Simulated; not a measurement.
Something may be wrong with this calculation of ScAs.

File input.yaml:

```yaml
crystal:
  lattice:
    - [0.0, 2.732, 2.732]
    - [2.732, 0.0, 2.732]
    - [2.732, 2.732, 0.0]
  atoms:
    - { symbol: As, position: [0.5, 0.5, 0.5] }
    - { symbol: Sc, position: [0.0, 0.0, 0.0] }
hamiltonian:
  xc: revpbe
  pseudopotentials: { kind: paw_fr }
  hubbard: { sites: [{ species: Sc, l: d, u_eff: 40.0 }] }
magnetization:
  noncollinear: true
  spin_orbit: true
kpoints:
  mp_grid: { grid: [8, 8, 8] }
scf:
  occupations: { method: gaussian, width: 0.05 }
  max_iter: 75
output:
  forces: true
  stress: true
  eigenvalues: true
```

Potentials or basis: built-in PAW.

Run with:

```console
$ dft run input.yaml --threads 1 --pin off --max-ram 2560MiB --backend cpu --events-out ev --progress --plain --runs-dir out
```

Output:

```text
Warning: RAYON_NUM_THREADS=1 ignored (pool sized by the plan → 1); use --threads N
As: projections on atomic orbitals take those of the free atom [Ar] 3d10 4s2 4p3, of charge +0.00 (hamiltonian.pseudopotentials.projection_atoms); the dataset's partial waves leave at most 1.3e-9 of an orbital's norm unspanned inside its sphere
Sc: projections on atomic orbitals take those of the free atom [Ne] 3s2 3p6 3d1 4s2, of charge +0.00 (hamiltonian.pseudopotentials.projection_atoms); the dataset's partial waves leave at most 1.5e-10 of an orbital's norm unspanned inside its sphere
Engine: dft, x86_64-unknown-linux-gnu
Pseudopotentials: kind: paw_fr
Pseudopotential: As, paw_fr, valence charge 15, recommended cutoff 420 eV (normal), As.paw#standard-fr
Pseudopotential: Sc, paw_fr, valence charge 11, recommended cutoff 420 eV (normal), Sc.paw#standard-fr
Functional definition: revPBE
  parameter kappa = 1.245
  parameter beta = 0.06672455060314922
  exchange = pbe_x(kappa = kappa, mu = beta*pi^2/3)
  correlation = pbe_c(beta = beta)
non-collinear run that drives no moment, with spin-orbit: no starting moment large enough to seed its density (crystal.atoms[].spin), no starting occupations that ask for one, no magnetisation constraint and no magnetic field, so the semilocal B_xc is pinned to zero
Crystal: 2 atoms, lattice volume = 40.782 Å³
Basis set: ecut = 420 eV, 821 PW (Γ), exchange–correlation on 54×54×54 points (8 copies of the dense FFT grid, shifted against one another)
[... 42 lines left out ...]
  E_vxc        = -214.467381  (∫ρ·V_xc dr)
  E_hubbard    = 2.000388  (on-site DFT+U / exact-exchange correction)
  E_vhub       = 1.968185  (the Hubbard potential's part of the band-sum identity)
  E_paw        = -2791.007487  (= ΣΔE_a)
  E_vpaw       = 128.979856  (= ΣTr[D̂ρ^β])
  E_aug_tail   = 0.000017  (compensation charges beyond the density's cutoff)
  E_ewald      = -2564.178036
  E_core_change = -0.205910  (= ΣΔE_core)
  E_smearing   = -0.000000  (= −TS)
  E_closure    = 0.000000  (closes the sum)
  Σ components = -6990.593116   (vs F -6990.593116, Δ=0.00e0)
--- Hubbard shell moments (per corrected site; Tr N, ν in electrons; μ in μ_B) ---
  shell 0: Tr N=0.1016  μ_S=(-0.0000, +0.0000, -0.0000)  μ_L=(-0.0000, +0.0000, +0.0000)  μ=(-0.0000, +0.0000, -0.0000)  ν=0.0000 (axis n/a)
--- Forces (eV/Å), atoms counted from 1 ---
  atom   1  As     0.00000000     0.00000000     0.00000000
  atom   2  Sc     0.00000000    -0.00000000     0.00000000
  max |Σ_I F_I| component: 6.68e-25 eV/Å
--- Stress (GPa, compression-positive) ---
       61.880216      -0.000000       0.000000
       -0.000000      61.880216       0.000000
       -0.000000       0.000000      61.880216
  P = ⅓ Tr σ = 61.8802 GPa (618.802 kbar)
[... 5 lines left out ...]
Occupation matrices written to <dir>
```

Question: How did it end, and where is the flaw?

Answer: Self-consistency was reached. The input holds a flaw that was put in on purpose: an enormous or negative U (hamiltonian.hubbard = {"sites": [{"species": "Sc", "l": "d", "u_eff": 40.0}]}). The program doesn't stop on it, so the numbers can't be trusted though the run ends normally.

Timing: the revPBE single point with spin-orbit coupling behind this (2 atoms in its input) took 11 s on one thread of AMD EPYC 7B13 (Zen 3), with a peak memory of 0.59 GiB. The host was shared, so the time is rough. The program was a development build.
